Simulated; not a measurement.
HfPbO3:

```
Pb Hf O
1.0
     4.15548    0.00000    0.00000
     0.00000    4.15548    0.00000
     0.00000    0.00000    4.15548
Pb Hf O
1 1 3
Direct
  0.00000 0.00000 0.00000
  0.50000 0.50000 0.50000
  0.50000 0.50000 0.00000
  0.50000 0.00000 0.50000
  0.00000 0.50000 0.50000
```

The cell comes from a database or a generator and needn't be the stable form of this composition.

Base run:

```yaml
Program: an electronic-structure code
Functional: LDA
Potentials_or_basis: all-electron LAPW, scalar-relativistic
Cutoff: 397 eV
Density_cutoff: 1587 eV
Basis_error_allowed: 0.002 eV/atom
k_mesh: 7 × 7 × 7
Occupations: fermi-dirac, width 0.05 eV
Spin: no spin polarisation
```

Its results: band gap on the k mesh 2.59 eV, indirect (least direct gap 2.72 eV); pressure -8.7 GPa.

**Question.** The run is repeated on the same cell with these changes: functional from LDA to r2SCAN. What comes out?

**Answer.** Band gap on the k mesh 3.17 eV, indirect (least direct gap 3.25 eV); pressure -2.9 GPa.

r2SCAN gives the wider gap, since meta-GGAs in the generalised Kohn-Sham scheme recover part of the derivative discontinuity.

Caveats: spin-orbit coupling is left out, which as a rule narrows the gap of such compounds by several tenths of an eV; the mesh misses the band edges, which the band path finds closer together.

Not every run made on this cell is shown here.

Wall time of the runs with 5 atoms in the input: r2SCAN band structure, 24 s; LDA band structure, 25 s. They ran on 4 threads of AMD EPYC 7R13 (Zen 3). Launch command: `dft run input.yaml --threads 4 --pin off --max-ram 12288MiB --backend cpu --events-out ev --progress --plain --runs-dir out`. The times give a sense of scale, and aren't a controlled comparison. The hosts were shared with other jobs. The program was a development build.
